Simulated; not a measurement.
Starting structure, 1 CS2 a cell, upright, over a top Ge site (Ge, Fd-3m (No. 227), (1 1 1) face):

```yaml
crystal:
  lattice:
    - [8.06015, 0.00000, 0.00000]
    - [-4.03007, 6.98029, 0.00000]
    - [0.00000, 0.00000, 25.33598]
  atoms:
    - { symbol: Ge, position: [0.66667, 0.33333, 0.31576] }
    - { symbol: Ge, position: [0.66667, 0.83333, 0.31576] }
    - { symbol: Ge, position: [0.16667, 0.33333, 0.31576] }
    - { symbol: Ge, position: [0.16667, 0.83333, 0.31576] }
    - { symbol: Ge, position: [0.50000, 0.50000, 0.34823] }
    - { symbol: Ge, position: [0.50000, 0.00000, 0.34823] }
    - { symbol: Ge, position: [0.00000, 0.50000, 0.34823] }
    - { symbol: Ge, position: [0.00000, 0.00000, 0.34823] }
    - { symbol: Ge, position: [0.00000, 0.50000, 0.45053] }
    - { symbol: Ge, position: [0.00000, 0.00000, 0.45053] }
    - { symbol: Ge, position: [0.50000, 0.50000, 0.45053] }
    - { symbol: Ge, position: [0.50000, 0.00000, 0.45053] }
    - { symbol: Ge, position: [0.83333, 0.66667, 0.48128] }
    - { symbol: Ge, position: [0.83333, 0.16667, 0.48128] }
    - { symbol: Ge, position: [0.33333, 0.66667, 0.48128] }
    - { symbol: Ge, position: [0.33333, 0.16667, 0.48128] }
    - { symbol: S, position: [0.83333, 0.66667, 0.71742] }
    - { symbol: C, position: [0.83333, 0.66667, 0.65381] }
    - { symbol: S, position: [0.83333, 0.66667, 0.59021] }
```

All numbers below come from DFT PBE+D3(BJ), scalar-relativistic, plane waves, PAW. Settings: cutoff 420 eV, Γ-centred mesh 3×3×1 on the computed 19-atom cell, Gaussian smearing of 0.10 eV; no spin polarisation. The cell repeats along c with a dipole correction in the vacuum.

Atoms 1, 2, 3, 4, 5, 6, 7, 8 (counted from 1) are held. The cell is fixed. Force threshold 0.04 eV/Å.

```csv
step,E − E_final (eV),largest force (eV/Å)
1,0.310,2.242
2,0.076,1.319
3,0.014,0.434
4,0.003,0.191
5,0.001,0.074
6,0.000,0.008
```

**Question.** What is the final structure?

**Answer.**
```
CELL_PARAMETERS angstrom
8.06015 0.00000 0.00000
-4.03007 6.98029 0.00000
0.00000 0.00000 25.33598
ATOMIC_POSITIONS crystal
Ge 0.66667 0.33333 0.31576
Ge 0.66667 0.83333 0.31576
Ge 0.16667 0.33333 0.31576
Ge 0.16667 0.83333 0.31576
Ge 0.50000 0.50000 0.34823
Ge 0.50000 0.00000 0.34823
Ge 0.00000 0.50000 0.34823
Ge 0.00000 0.00000 0.34823
Ge 0.00165 0.49835 0.45079
Ge 0.00165 0.00330 0.45079
Ge 0.49670 0.49835 0.45079
Ge 0.50000 0.00000 0.45073
Ge 0.83333 0.66667 0.47792
Ge 0.83213 0.16606 0.48272
Ge 0.33394 0.66787 0.48272
Ge 0.33394 0.16606 0.48272
S 0.83333 0.66667 0.73843
C 0.83333 0.66667 0.67682
S 0.83333 0.66667 0.61510
```

The end is the local minimum or symmetric point that this start leads to. The slab is only 4.1 Å thick, so the energy isn't converged with thickness.

Cost: 1 run of about 3.5 core-minutes, on Intel Xeon 6975P-C (Granite Rapids) (shared hosts).